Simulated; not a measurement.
# MgO2: one atom moved over a plane

These are results of an electronic-structure code, DFT PBEsol, scalar-relativistic, plane waves, PAW, not measurements. Settings: plane waves to 420 eV, k-mesh 12×12×12 (Γ-centred), Gaussian smearing 0.05 eV. No spin polarisation. Energies are free energies at this smearing, counted from the undisturbed cell; pressure is positive in compression.

Zero of the scan (as given, not relaxed at this level; it stands at -4.8 GPa, and it needn't be the usual structure):

```xyz
3
Lattice="1.6048 0.9265 3.4940 -1.6048 0.9265 3.4940 0.0000 -1.8530 3.4940" Properties=species:S:1:pos:R:3 pbc="T T T"
Mg    0.0000    0.0000    0.0000
O     0.0000    0.0000    4.4945
O     0.0000    0.0000    5.9874
```

Atom 1 (Mg) is moved by p along (1.000, 0.000, 0.000) and q along (0.000, 0.000, 1.000) (Å), all else fixed. Points are written (p, q).

p was sampled at -0.200, -0.100, 0.000, 0.100, 0.200 and q at -0.200, -0.100, 0.000, 0.100, 0.200.

Where on the computed points is the energy highest, and how high?

At (-0.200, -0.200), (-0.200, 0.200), (0.200, -0.200), (0.200, 0.200): 0.30 eV/cell.

Away from (0, 0), which computed point is lowest?

(0.000, -0.100), (0.000, 0.100): 0.03 eV/cell.

The map, in eV/cell:

| p \ q | -0.200 | -0.100 | 0.000 | 0.100 | 0.200 |
| --- | --- | --- | --- | --- | --- |
| -0.200 | 0.30 | 0.19 | 0.15 | 0.19 | 0.30 |
| -0.100 | 0.17 | 0.07 | 0.04 | 0.07 | 0.17 |
| 0.000 | 0.12 | 0.03 | 0.00 | 0.03 | 0.12 |
| 0.100 | 0.17 | 0.07 | 0.04 | 0.07 | 0.17 |
| 0.200 | 0.30 | 0.19 | 0.15 | 0.19 | 0.30 |

Run times: 9 of the runs behind this (PBEsol single point; inputs of 3 atoms) needed 3.6 to 31 s of wall time each (median 14 s), on one thread of Arm Neoverse V2 or Intel Xeon at 2.7 GHz. Launch command: `dft run input.yaml --threads 1 --pin off --max-ram 2560MiB --backend cpu --events-out ev --progress --plain --runs-dir out`. The hosts were shared, and the program was a development build.
